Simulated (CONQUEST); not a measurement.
Crystal: CsSnBr3.

```
CELL_PARAMETERS angstrom
5.83901 0.00000 0.00000
0.00000 5.83901 0.00000
0.00000 0.00000 5.83901
ATOMIC_POSITIONS crystal
Cs 0.00000 0.00000 0.00000
Sn 0.50000 0.50000 0.50000
Br 0.50000 0.50000 0.00000
Br 0.00000 0.50000 0.50000
Br 0.50000 0.00000 0.50000
```

The cell is a database's computed one.

```yaml
Program: CONQUEST 1.3
Task: single point
Functional: PBE
Potentials_or_basis: PseudoDojo NC PBE, SZ, grid cutoff 120 Ha
k_mesh: 5 × 5 × 5
Occupations: fermi-dirac, width 0.05 eV
Spin: no spin polarisation
```

On this cell: pressure 2.2 GPa; largest force zero by symmetry; band gap on the k mesh 1.99 eV, direct.

The same run follows on a disturbed copy (atoms moved at random, drawn with an rms of 0.05 Å):

```
Cs Sn Br
1.0
     5.83901    0.00000    0.00000
     0.00000    5.83901    0.00000
     0.00000    0.00000    5.83901
Cs Sn Br
1 1 3
Direct
  0.99677 0.99812 0.00564
  0.49643 0.49054 0.51208
  0.50518 0.50677 0.99853
  0.99967 0.50229 0.50192
  0.50775 0.00404 0.51057
```

Problem. What changes?

Solution. The energy moves by +4.9 meV/atom; pressure 2.3 GPa; largest force 0.422 eV/Å; band gap on the k mesh 1.95 eV, direct.

Forces on the atoms (eV/Å):
```
Cs  -0.001 -0.015  0.013
Sn   0.070  0.296 -0.293
Br  -0.008  0.003  0.320
Br  -0.052  0.007 -0.008
Br  -0.007 -0.288 -0.013
```

Stress tensor (GPa, compression positive):
```
2.25 0.00 0.00
0.00 2.38 0.00
0.00 0.00 2.37
```

Caveats: the atomic basis is small; spin-orbit coupling is left out, which moves the levels of the heavy elements; an odd mesh through Γ misses points on the zone boundary, where band edges often lie; the basis of atomic orbitals isn't converged, which shifts pressures, moduli and gaps.

Of two timed runs behind this (PBE single point), the shorter took 17 s of wall time and the longer 19 s, on one thread of Intel Xeon Platinum 8488C (Sapphire Rapids). Launch command: `OMP_NUM_THREADS=1 Conquest`. The hosts were shared with other jobs.
